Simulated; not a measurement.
# Ti2Pd: lattice vibrations and screening

This session takes Ti2Pd and sets out to find the equilibrium cell, relax to small forces and stress, get the zone-centre modes and read the electric field gradients at the nuclei.

Computed with an electronic-structure code (DFT PBEsol, scalar-relativistic, plane waves, PAW, unless a step's input says otherwise).

## Step 1: The structure to begin with

It takes space group I4/mmm (No. 139, tetragonal). The conventional cell has a = 3.090 Å, b = 3.090 Å, c = 10.054 Å, α = 90.00°, β = 90.00°, γ = 90.00°. Around Ti (site symmetry 4mm) lie 4 Pd at 2.71 Å and 9 Ti at 2.84 to 3.22 Å. Pd (site symmetry 4/mmm) is surrounded by 8 Ti at 2.71 Å and 4 Pd at 3.09 Å.

As a file:

```cif
data_structure
_symmetry_space_group_name_H-M 'P 1'
_symmetry_Int_Tables_number 1
_cell_length_a 5.4813
_cell_length_b 5.4813
_cell_length_c 5.4813
_cell_angle_alpha 147.257
_cell_angle_beta 147.257
_cell_angle_gamma 46.984
_cell_volume 48.00
loop_
_atom_site_label
_atom_site_type_symbol
_atom_site_fract_x
_atom_site_fract_y
_atom_site_fract_z
_atom_site_occupancy
Ti1 Ti 0.34000 0.34000 0.00000 1
Ti2 Ti 0.66000 0.66000 0.00000 1
Pd1 Pd 0.00000 0.00000 0.00000 1
```

The structure comes from the Crystallography Open Database.

## Step 2: Probe: one point at the start

input.yaml reads:

```yaml
crystal:
  lattice:
    - [-1.545, 1.545, 5.027]
    - [1.545, -1.545, 5.027]
    - [1.545, 1.545, -5.027]
  atoms:
    - { symbol: Ti, position: [0.34, 0.34, 0.0] }
    - { symbol: Ti, position: [0.66, 0.66, 0.0] }
    - { symbol: Pd, position: [0.0, 0.0, 0.0] }
basis:
  ecutwfc: 420
kpoints:
  mp_grid: { grid: [8, 8, 8] }
hamiltonian:
  xc: pbesol
scf:
  occupations: { method: gaussian, width: 0.1 }
output:
  forces: true
  stress: true
  eigenvalues: true
```

Started as:

```sh
dft run input.yaml --threads 1 --pin off --max-ram 2560MiB --backend cpu --events-out ev --progress --plain --runs-dir out
```

What it wrote (excerpt; [...] marks lines left out):

```text
[...]
SCF converged after 7 iterations
Free energy (F): -11855.801047 eV
[...]
E sigma→0 (E₀):  -11855.795945 eV
Entropy (-TS):   -0.010204 eV (-3.401 meV/atom)
Fermi energy:    16.057168 eV
[...]
--- Forces (eV/Å), atoms counted from 1 ---
  atom   1  Ti     0.00000000     0.00000000    -0.61498513
  atom   2  Ti     0.00000000    -0.00000000     0.61498513
  atom   3  Pd     0.00000000     0.00000000     0.00000000
[...]
--- Stress (GPa, compression-positive) ---
       -2.907175       0.000000      -0.000000
        0.000000      -2.907175       0.000000
       -0.000000       0.000000      -4.428519
  P = ⅓ Tr σ = -3.4143 GPa (-34.143 kbar)
--- Band table (eV; the first three rows and the last of 59) ---
  k-point 0: bands = ["-69.1493", "-40.6836", "-40.5719", "-34.8775", "-34.8630", "-34.8630", "-17.2008", "-16.9630", "-16.9630", "-16.8293", "-16.7778", "-16.7778", "8.9992", "11.0981", "11.2498", "12.8097", "12.8097", "13.1897", "13.4501", "14.6128", "16.9081", "17.1479", "17.2767", [...]
[...]
```

Wall time 6.7 s (1 thread of Arm Neoverse N1, shared host); peak memory 0.4 GiB.

The probe gives pressure -3.4 GPa, largest force 0.61 eV/Å, gap on this mesh none (metal). Stress or forces are large, so a loose relaxation on a coarse mesh comes first.

## Step 3: A loose first relaxation

input.yaml: that of step 2 with these lines changed.

```diff
@@ -21 +21,6 @@
   eigenvalues: true
+relax:
+  adjacent_minimum: "off"
+  f_tol: 0.05
+  max_steps: 80
+  cell: { stress_tol: 0.5 }
```

Started as:

```sh
dft run input.yaml --threads 1 --pin off --max-ram 2560MiB --backend cpu --events-out ev --progress --plain --runs-dir out
```

What it wrote:

```text
Warning: RAYON_NUM_THREADS=1 ignored (pool sized by the plan → 1); use --threads N
basis.fft_grid_basis auto: the FFT boxes are laid along the combinations [[1, 0, 1], [0, 1, 1], [0, 0, 1]] of the cell's own vectors, 3.090, 3.090 and 5.481 Å long. The dense box has 24×24×40 points. Along the cell's own vectors, as sized, it would have 40×40×40, 2.78 times as many. Of the 16 symmetry operations that the crystal satisfies within crystal.symmetry.tolerance (time reversal apart; of a slab, those that keep its plane) the dense box along the cell's own vectors carries 16, and the one as laid loses 12 of those. basis.fft_grid_basis: typed keeps the cell's own vectors: state it where this run's energies or levels are differenced outside the engine with another run's, or held beside a run that keeps those vectors.
Engine: dft, aarch64-unknown-linux-gnu
Pseudopotentials: kind: paw
Pseudopotential: Ti, paw, valence charge 12, recommended cutoff 420 eV (normal), Ti.paw
Pseudopotential: Pd, paw, valence charge 18, recommended cutoff 420 eV (normal), Pd.paw
Functional definition: PBEsol
  exchange = pbesol_x
  correlation = pbesol_c
Crystal: 3 atoms, lattice volume = 47.998 Å³
Basis set: ecut = 420 eV, 957 PW (Γ), FFT grids on a1+a3, a2+a3, a3, exchange–correlation on 48×48×80 points (8 copies of the dense FFT grid, shifted against one another)
Bands: 26, of which v1, the nominal top of the filled ones, is band 21 counted from 1 (20 counted from 0)
Symmetry: 16 space group operations
Space group: I4/mmm (ITA 139), of the structure as read, at distance tolerance 3.6e-5 Å
k-points: 59 of 512
Non-local potential: Ti, projectors of the file, l = 0: 3, l = 1: 2, l = 2: 3, l = 3: 1
Non-local potential: Pd, projectors of the file, l = 0: 2, l = 1: 2, l = 2: 2, l = 3: 1
PAW form: soft (Blöchl's): semilocal exchange-correlation on the pseudo side does not see the compensation charge
PAW frozen core: Ti, regenerated for the run's functional, and the local potential with it (the file was generated under x = pbe(κ = 0.804, μ = 0.2195149727645171), c = pbe(β = 0.06672455060314922))
PAW frozen core: Pd, regenerated for the run's functional, and the local potential with it (the file was generated under x = pbe(κ = 0.804, μ = 0.2195149727645171), c = pbe(β = 0.06672455060314922))
PAW one-centre angular grid: Ti, 590 points (default); XC on 64 Gauss nodes
PAW one-centre angular grid: Pd, 590 points (default); XC on 64 Gauss nodes
Initial density: superposition of atomic densities (neutral atoms: chi_scale 0, normalization atom), corrected by the library's trained network
Initial wavefunctions: pseudopotential atomic-orbital guess
Functional: x = pbesol(κ = 0.804, μ = 0.12345679012345678), c = pbesol(β = 0.046)
SCF iter   1: F=—  HF=-11855.812008 eV  |F-HF|=—  |Δ(HF+E_count)|=         —  Δρ=8.98e-3  dr2=4.86e-2  ethr=1.77e-3  ⟨swp⟩=3.9  Hψ=5189  notcnv=0
preconditioner: auto → Kerker (q_TF=auto, 2.668 Å⁻¹)  [metal: Δε(μ)=0.067 eV  Ē_g=4.270 eV  σ=0.100 eV  W_gap=0.36  n_scr=12 (ndim 8)  ℏωp=22.7 eV  f_vac=0.000  D(μ)=1.97/eV (n_scr^D=12)]
SCF iter   2: F=—  HF=-11855.804591 eV  |F-HF|=—  |Δ(HF+E_count)|=   7.42e-3  Δρ=4.09e-3  dr2=1.73e-2  ethr=1.16e-4  ⟨swp⟩=2.6  Hψ=2630  notcnv=0  defer=33
SCF iter   3: F=—  HF=-11855.801561 eV  |F-HF|=—  |Δ(HF+E_count)|=   3.03e-3  Δρ=1.13e-3  dr2=2.32e-3  ethr=4.13e-5  ⟨swp⟩=1.9  Hψ=1768  notcnv=0  defer=33
SCF iter   4: F=—  HF=-11855.801064 eV  |F-HF|=—  |Δ(HF+E_count)|=   4.97e-4  Δρ=2.84e-4  dr2=8.92e-5  ethr=5.53e-6  ⟨swp⟩=2.0  Hψ=2026  notcnv=0  defer=33
SCF iter   5: F=—  HF=-11855.801047 eV  |F-HF|=—  |Δ(HF+E_count)|=   1.68e-5  Δρ=7.61e-5  dr2=2.17e-6  ethr=2.12e-7  ⟨swp⟩=2.0  Hψ=1902  notcnv=0  defer=33
SCF iter   6: F=—  HF=-11855.801047 eV  |F-HF|=—  |Δ(HF+E_count)|=   9.08e-8  Δρ=1.65e-5  dr2=1.18e-7  ethr=5.16e-9  ⟨swp⟩=2.6  Hψ=2469  notcnv=0  defer=33
SCF iter   7: F=-11855.801047 eV  HF=-11855.801047 eV  |F-HF|=3.42e-10  |Δ(HF+E_count)|=   2.52e-9  Δρ=3.07e-6  dr2=3.29e-9  ethr=2.38e-10  ⟨swp⟩=5.4  Hψ=5331  notcnv=0
SCF 1 converged in 7 iterations: F = -11855.801047 eV  dr2 = 3.29e-9
relax step   1: F+E_penalty+E_count = -11855.80104704 eV  Δ(F+E_penalty+E_count) = +0.000e0 eV  max|allowed force component| = 6.150e-1 eV/Å  Δτ_max = 0.0000 Å  P = -3.414 GPa  Ω = 47.998 Å³  (7 SCF iters, dr2 threshold 1.00e-7 eV, accepted)
Crystal: 3 atoms, lattice volume = 45.096 Å³
Basis set: ecut = 420 eV, 885 PW (Γ), FFT grids on a1+a3, a2+a3, a3, exchange–correlation on 48×48×80 points (8 copies of the dense FFT grid, shifted against one another)
Initial density: handed on by an earlier stage of this run
Initial wavefunctions: those handed on with the density
SCF iter   1: F=—  HF=-11856.098532 eV  |F-HF|=—  |Δ(HF+E_count)|=         —  Δρ=5.11e-2  dr2=3.05e0  ethr=3.10e-3  ⟨swp⟩=7.0  Hψ=6447  notcnv=0
preconditioner: auto → Kerker (q_TF=auto, 2.696 Å⁻¹)  [metal: Δε(μ)=0.028 eV  Ē_g=4.012 eV  σ=0.100 eV  W_gap=0.16  n_scr=12 (ndim 8)  ℏωp=23.5 eV  f_vac=0.000  D(μ)=2.57/eV (n_scr^D=32)]
SCF iter   2: F=—  HF=-11855.906088 eV  |F-HF|=—  |Δ(HF+E_count)|=   1.92e-1  Δρ=2.50e-2  dr2=9.58e-1  ethr=3.10e-3  ⟨swp⟩=1.5  Hψ=2052  notcnv=0
SCF iter   3: F=—  HF=-11855.788956 eV  |F-HF|=—  |Δ(HF+E_count)|=   1.17e-1  Δρ=8.66e-3  dr2=1.22e-1  ethr=2.28e-3  ⟨swp⟩=2.0  Hψ=1769  notcnv=0  defer=3
SCF iter   4: F=—  HF=-11855.770821 eV  |F-HF|=—  |Δ(HF+E_count)|=   1.81e-2  Δρ=1.15e-3  dr2=1.15e-3  ethr=2.91e-4  ⟨swp⟩=1.4  Hψ=2045  notcnv=0  defer=20
SCF iter   5: F=—  HF=-11855.770800 eV  |F-HF|=—  |Δ(HF+E_count)|=   2.07e-5  Δρ=3.88e-4  dr2=5.10e-5  ethr=2.73e-6  ⟨swp⟩=2.0  Hψ=2013  notcnv=0  defer=20
SCF iter   6: F=—  HF=-11855.770789 eV  |F-HF|=—  |Δ(HF+E_count)|=   1.06e-5  Δρ=8.54e-5  dr2=3.06e-6  ethr=1.21e-7  ⟨swp⟩=2.8  Hψ=2629  notcnv=0  defer=20
SCF iter   7: F=-11855.770789 eV  HF=-11855.770789 eV  |F-HF|=6.03e-8  |Δ(HF+E_count)|=   3.40e-7  Δρ=1.60e-5  dr2=1.15e-7  ethr=7.14e-10  ⟨swp⟩=6.6  Hψ=6436  notcnv=0
the search or the solves at the SCF's close seem to have found levels that the self-consistency loop had missed (the run counts 1). By its estimate they hold under 1e-12 electrons; where the run keeps them, the occupations were computed again with them
SCF 2 converged in 7 iterations: F = -11855.770789 eV  dr2 = 1.15e-7
relax step   2: F+E_penalty+E_count = -11855.77078881 eV  Δ(F+E_penalty+E_count) = +3.026e-2 eV  max|allowed force component| = 1.027e0 eV/Å  Δτ_max = 0.0993 Å  P = +5.288 GPa  Ω = 45.096 Å³  energy of the carried Pulay correction = +4.788e-4 eV  (7 SCF iters, dr2 threshold 3.00e-7 eV, rejected (line search))
Crystal: 3 atoms, lattice volume = 46.903 Å³
Basis set: ecut = 420 eV, 925 PW (Γ), FFT grids on a1+a3, a2+a3, a3, exchange–correlation on 48×48×80 points (8 copies of the dense FFT grid, shifted against one another)
iter 1 solved again at ethr=2.07e-3 eV; its pass at ethr=3.10e-3 eV (dr2=8.68e-1 eV) is discarded
SCF iter   1: F=—  HF=-11855.974748 eV  |F-HF|=—  |Δ(HF+E_count)|=         —  Δρ=2.53e-2  dr2=8.68e-1  ethr=2.07e-3  ⟨swp⟩=1.0  Hψ=8448  notcnv=0
preconditioner: auto → Kerker (q_TF=auto, 2.679 Å⁻¹)  [metal: Δε(μ)=0.035 eV  Ē_g=4.561 eV  σ=0.100 eV  W_gap=0.19  n_scr=12 (ndim 8)  ℏωp=23.0 eV  f_vac=0.000  D(μ)=1.71/eV (n_scr^D=12)]
SCF iter   2: F=—  HF=-11855.890586 eV  |F-HF|=—  |Δ(HF+E_count)|=   8.42e-2  Δρ=1.14e-2  dr2=2.55e-1  ethr=2.07e-3  ⟨swp⟩=2.0  Hψ=1809  notcnv=0
SCF iter   3: F=—  HF=-11855.849024 eV  |F-HF|=—  |Δ(HF+E_count)|=   4.16e-2  Δρ=2.75e-3  dr2=1.68e-2  ethr=6.08e-4  ⟨swp⟩=1.3  Hψ=2024  notcnv=0  defer=2
SCF iter   4: F=—  HF=-11855.845628 eV  |F-HF|=—  |Δ(HF+E_count)|=   3.40e-3  Δρ=7.65e-4  dr2=3.34e-4  ethr=3.99e-5  ⟨swp⟩=2.0  Hψ=1919  notcnv=0  defer=2
SCF iter   5: F=—  HF=-11855.845551 eV  |F-HF|=—  |Δ(HF+E_count)|=   7.75e-5  Δρ=2.08e-4  dr2=2.40e-5  ethr=7.96e-7  ⟨swp⟩=2.0  Hψ=2030  notcnv=0  defer=2
SCF iter   6: F=—  HF=-11855.845544 eV  |F-HF|=—  |Δ(HF+E_count)|=   6.81e-6  Δρ=4.77e-5  dr2=9.91e-7  ethr=5.72e-8  ⟨swp⟩=2.6  Hψ=2448  notcnv=0  defer=2
SCF iter   7: F=—  HF=-11855.845543 eV  |F-HF|=—  |Δ(HF+E_count)|=   7.41e-7  Δρ=1.42e-5  dr2=1.70e-7  ethr=2.36e-9  ⟨swp⟩=2.0  Hψ=2159  notcnv=0  defer=4
SCF iter   8: F=—  HF=-11855.845543 eV  |F-HF|=—  |Δ(HF+E_count)|=   1.96e-8  Δρ=3.96e-6  dr2=1.07e-8  ethr=4.04e-10  ⟨swp⟩=2.0  Hψ=1937  notcnv=0  defer=4
SCF iter   9: F=-11855.845543 eV  HF=-11855.845543 eV  |F-HF|=3.46e-11  |Δ(HF+E_count)|=   1.34e-9  Δρ=3.78e-7  dr2=7.12e-11  ethr=7.14e-12  ⟨swp⟩=5.9  Hψ=4930  notcnv=0
SCF 3 converged in 9 iterations: F = -11855.845543 eV  dr2 = 7.12e-11
relax step   3: F+E_penalty+E_count = -11855.84554331 eV  Δ(F+E_penalty+E_count) = -4.450e-2 eV  max|allowed force component| = 1.067e-1 eV/Å  Δτ_max = 0.0364 Å  P = -0.728 GPa  Ω = 46.903 Å³  energy of the carried Pulay correction = +1.773e-4 eV  (9 SCF iters, accepted)
Crystal: 3 atoms, lattice volume = 46.589 Å³
iter 1 solved again at ethr=6.21e-5 eV; its pass at ethr=3.10e-3 eV (dr2=2.61e-2 eV) is discarded
SCF iter   1: F=—  HF=-11855.850781 eV  |F-HF|=—  |Δ(HF+E_count)|=         —  Δρ=4.64e-3  dr2=2.56e-2  ethr=6.21e-5  ⟨swp⟩=1.0  Hψ=7593  notcnv=0
preconditioner: auto → Kerker (q_TF=auto, 2.682 Å⁻¹)  [metal: Δε(μ)=0.020 eV  Ē_g=4.262 eV  σ=0.100 eV  W_gap=0.11  n_scr=12 (ndim 8)  ℏωp=23.1 eV  f_vac=0.000  D(μ)=2.02/eV (n_scr^D=12)]
SCF iter   2: F=—  HF=-11855.848612 eV  |F-HF|=—  |Δ(HF+E_count)|=   2.17e-3  Δρ=2.07e-3  dr2=7.18e-3  ethr=6.10e-5  ⟨swp⟩=1.0  Hψ=1534  notcnv=0
SCF iter   3: F=—  HF=-11855.847565 eV  |F-HF|=—  |Δ(HF+E_count)|=   1.05e-3  Δρ=5.48e-4  dr2=6.18e-4  ethr=1.71e-5  ⟨swp⟩=1.3  Hψ=1581  notcnv=0
SCF iter   4: F=—  HF=-11855.847449 eV  |F-HF|=—  |Δ(HF+E_count)|=   1.16e-4  Δρ=1.27e-4  dr2=9.19e-6  ethr=1.47e-6  ⟨swp⟩=2.0  Hψ=1822  notcnv=0
SCF iter   5: F=—  HF=-11855.847445 eV  |F-HF|=—  |Δ(HF+E_count)|=   3.47e-6  Δρ=3.20e-5  dr2=4.10e-7  ethr=2.19e-8  ⟨swp⟩=2.0  Hψ=2059  notcnv=0
SCF iter   6: F=-11855.847445 eV  HF=-11855.847445 eV  |F-HF|=1.16e-8  |Δ(HF+E_count)|=   1.04e-7  Δρ=7.87e-6  dr2=2.46e-8  ethr=7.14e-10  ⟨swp⟩=5.5  Hψ=5793  notcnv=0
SCF 4 converged in 6 iterations: F = -11855.847445 eV  dr2 = 2.46e-8
relax step   4: F+E_penalty+E_count = -11855.84744511 eV  Δ(F+E_penalty+E_count) = -1.902e-3 eV  max|allowed force component| = 7.265e-3 eV/Å  Δτ_max = 0.0075 Å  P = +0.166 GPa  Ω = 46.589 Å³  energy of the carried Pulay correction = +2.288e-4 eV  (6 SCF iters, dr2 threshold 3.00e-7 eV, accepted)
Basis set: ecut = 420 eV, 925 PW (Γ), FFT grids on a1+a3, a2+a3, a3, exchange–correlation on 48×48×72 points (8 copies of the dense FFT grid, shifted against one another)
Initial wavefunctions: pseudopotential atomic-orbital guess (no wavefunctions were taken with the density)
iter 1 solved again at ethr=4.99e-8 eV; its pass at ethr=3.10e-3 eV (dr2=2.10e-5 eV) is discarded
SCF iter   1: F=—  HF=-11855.847204 eV  |F-HF|=—  |Δ(HF+E_count)|=         —  Δρ=4.81e-5  dr2=1.96e-7  ethr=4.99e-8  ⟨swp⟩=3.0  Hψ=9139  notcnv=0
preconditioner: auto → Kerker (q_TF=auto, 2.682 Å⁻¹)  [metal: Δε(μ)=0.037 eV  Ē_g=4.304 eV  σ=0.100 eV  W_gap=0.20  n_scr=12 (ndim 8)  ℏωp=23.1 eV  f_vac=0.000  D(μ)=2.03/eV (n_scr^D=20)]
SCF iter   2: F=—  HF=-11855.847194 eV  |F-HF|=—  |Δ(HF+E_count)|=   9.73e-6  Δρ=2.48e-5  dr2=6.29e-8  ethr=4.67e-10  ⟨swp⟩=2.0  Hψ=2480  notcnv=0
iter 3 did not close the SCF: its close was put off for the readings that it lacked (scf_convergence_deferred on its scf_iter line)
SCF iter   3: F=-11855.847194 eV  HF=-11855.847194 eV  |F-HF|=9.60e-10  |Δ(HF+E_count)|=   2.39e-8  Δρ=3.47e-6  dr2=2.94e-9  ethr=1.50e-10  ⟨swp⟩=2.9  Hψ=2838  notcnv=0
iter 4 did not close the SCF: its close was put off for the readings that it lacked (scf_convergence_deferred on its scf_iter line)
SCF iter   4: F=-11855.847194 eV  HF=-11855.847194 eV  |F-HF|=2.66e-10  |Δ(HF+E_count)|=  3.82e-10  Δρ=6.80e-7  dr2=3.93e-10  ethr=6.99e-12  ⟨swp⟩=2.4  Hψ=2472  notcnv=0
iter 5 did not close the SCF: its close was put off for the readings that it lacked (scf_convergence_deferred on its scf_iter line)
SCF iter   5: F=-11855.847194 eV  HF=-11855.847194 eV  |F-HF|=7.28e-12  |Δ(HF+E_count)|=  8.91e-11  Δρ=1.33e-7  dr2=1.57e-11  ethr=1.00e-12  ⟨swp⟩=2.1  Hψ=1948  notcnv=0
SCF iter   6: F=-11855.847194 eV  HF=-11855.847194 eV  |F-HF|=1.82e-12  |Δ(HF+E_count)|=    0.00e0  Δρ=3.50e-8  dr2=5.80e-13  ethr=1.00e-12  ⟨swp⟩=1.0  Hψ=3306  notcnv=0
SCF 5 converged in 6 iterations: F = -11855.847194 eV  dr2 = 5.80e-13
relax step   5: F+E_penalty+E_count = -11855.84719410 eV  Δ(F+E_penalty+E_count) = +2.510e-4 eV  max|allowed force component| = 7.364e-3 eV/Å  Δτ_max = 0.0000 Å  P = +0.172 GPa  Ω = 46.589 Å³  stress off target by 1.76e-1 GPa  SCF on the basis re-selected at this cell (its energy is not comparable with the rows above)  (6 SCF iters)
basis re-selected at this cell: Δ(F+E_penalty+E_count) = +2.510e-4 eV, ΔP = +0.006 GPa vs the last step (what re-selecting the basis moved, of the pressure what is left beyond the Pulay correction that the steps carried, after the strain that the cell walked since its last selection, with what the two solves' SCF thresholds leave and, on support functions, any second-order correction that the steps lacked; it is no measure of the basis error at this ecutwfc). The dense FFT grid was sized anew with the basis: this SCF ran on 24×24×36 points, the steps before it on 24×24×40, so part of this shift can come from that change (see relax.cell in the input reference). This SCF's stress stands 1.76e-1 GPa from its target on what of the cell is left free (relax.cell.stress_tol is 5.00e-1 GPa) and its largest allowed force component is 7.36e-3 eV/Å (relax.f_tol is 5.00e-2 eV/Å): within both
SCF converged after 6 iterations
Free energy (F): -11855.847194 eV
Harris-Foulkes:  -11855.847194 eV  (|F-HF|=1.82e-12)
Internal energy: -11855.837039 eV  (E = F + TS)
E sigma→0 (E₀):  -11855.842117 eV
Entropy (-TS):   -0.010155 eV (-3.385 meV/atom)
Fermi energy:    16.593656 eV
--- Per-component energies (eV) ---
  E_band       = -454.854929
  E_kinetic    = 1060.804005
  E_local      = -3532.773171  (includes V_loc(G=0)·N_el)
  E_nonlocal   = 234.895520
  E_hartree    = 1454.414973
  E_xc         = -363.251727
  E_vxc        = -457.051678  (∫ρ·V_xc dr)
  E_paw        = -5728.811714  (= ΣΔE_a)
  E_vpaw       = -669.560061  (= ΣTr[D̂ρ^β])
  E_aug_tail   = 0.000469  (compensation charges beyond the density's cutoff)
  E_ewald      = -4981.696686
  E_core_change = 0.581293  (= ΣΔE_core)
  E_smearing   = -0.010155  (= −TS)
  E_closure    = 0.000000  (closes the sum)
  Σ components = -11855.847194   (vs F -11855.847194, Δ=0.00e0)
--- Forces (eV/Å), atoms counted from 1 ---
  atom   1  Ti    -0.00000000     0.00000000     0.00736431
  atom   2  Ti     0.00000000     0.00000000    -0.00736431
  atom   3  Pd    -0.00000000     0.00000000    -0.00000000
  max |Σ_I F_I| component: 1.73e-18 eV/Å
--- Stress (GPa, compression-positive) ---
        0.176484      -0.000000      -0.000000
       -0.000000       0.176484      -0.000000
       -0.000000       0.000000       0.162395
  P = ⅓ Tr σ = 0.1718 GPa (1.718 kbar)
--- Band table (eV; the first three rows and the last of 59) ---
  k-point 0: bands = ["-68.6237", "-40.0458", "-39.8880", "-34.3575", "-34.3323", "-34.3323", "-16.5828", "-16.3488", "-16.3488", "-16.1649", "-16.0827", "-16.0827", "9.4893", "11.6407", "11.7789", "13.3560", "13.3560", "13.7307", "13.9954", "14.9698", "17.5205", "17.7968", "17.7968", "17.9476", "18.5094", "18.5094"]
  k-point 1: bands = ["-68.6226", "-40.0290", "-39.8925", "-34.3569", "-34.3407", "-34.3401", "-16.5769", "-16.3869", "-16.3849", "-16.1374", "-16.1261", "-16.1006", "10.0817", "11.8834", "12.0507", "12.9949", "13.0881", "13.4417", "14.6446", "15.3075", "16.7059", "17.4150", "17.7929", "17.8263", "17.8953", "18.7335"]
  k-point 2: bands = ["-68.6200", "-39.9877", "-39.9038", "-34.3610", "-34.3597", "-34.3545", "-16.5775", "-16.4783", "-16.4090", "-16.2495", "-16.1436", "-16.0965", "11.4190", "12.5037", "12.6015", "12.6219", "12.6764", "12.9561", "15.4466", "15.7109", "15.8519", "17.4521", "17.6440", "17.7360", "18.2312", "18.2882"]
  k-point 58: bands = ["-68.6237", "-40.0421", "-39.8921", "-34.3567", "-34.3323", "-34.3323", "-16.5048", "-16.3510", "-16.3510", "-16.2481", "-16.0801", "-16.0801", "10.6086", "11.4895", "11.8685", "11.9106", "13.2964", "13.2964", "13.7614", "15.7068", "17.0238", "17.1944", "17.1944", "17.2848", "18.2436", "19.5180"]
--- Relaxed structure (4 steps of the walk, 3 accepted, 1 SCFs on fresh bases) ---
  F+E_penalty+E_count = -11855.84719410 eV   max|allowed force component| = 7.364e-3 eV/Å   (the final SCF, on the basis selected at the relaxed cell)
  cell:  # Å, volume = 46.5893 Å³
    - [-1.5419562892211947, 1.5419562892211947, 4.898712489490155]
    - [1.5419562892211947, -1.5419562892211947, 4.898712489490155]
    - [1.5419562892211947, 1.5419562892211947, -4.898712489490155]
  atoms:
    - { symbol: Ti, position: [0.33563162894554066, 0.33563162894554066, 4.1811290037059013e-35] }
    - { symbol: Ti, position: [0.6643683710544591, 0.6643683710544591, 2.4876208628381955e-34] }
    - { symbol: Pd, position: [2.8756771367561865e-20, 2.8756771367561805e-20, -2.2983387281320172e-34] }
```

It took 39 s on 1 thread of Arm Neoverse N1, shared host; peak memory 0.42 GiB.

The steps of the relaxation:

| step | energy from step 1 (eV/cell) | largest force component (eV/Å) | pressure (GPa) | volume (Å³) |
| --- | --- | --- | --- | --- |
| 1 | 0.0000 | 0.6150 | -3.41 | 48.00 |
| 2 | 0.0303 | 1.0272 | 5.29 | 45.10 |
| 3 | -0.0445 | 0.1067 | -0.73 | 46.90 |
| 4 | -0.0464 | 0.0073 | 0.17 | 46.59 |
| 5 | -0.0461 | 0.0074 | 0.17 | 46.59 |

Step 1 is the start. Step 5 repeats the geometry before it on a plane-wave basis chosen anew for that cell, so its energy need not be comparable with the rows above. Step 2 was tried and not accepted.

Lengths and angles in the start's conventional setting:

|  | before | after | change |
| --- | --- | --- | --- |
| a (Å) | 3.090 | 3.084 | -0.2 % |
| b (Å) | 3.090 | 3.084 | -0.2 % |
| c (Å) | 10.054 | 9.797 | -2.6 % |
| volume (Å³/atom) | 16.00 | 15.53 | -2.9 % |
| shortest distance (Å) | 2.713 | 2.711 | -0.1 % |
| space group (0.01 Å) | I4/mmm | I4/mmm | same |

The run keeps the 16 symmetry operations of the start, so it could not have lowered the symmetry.

(Part 1 of 4 ends here.)
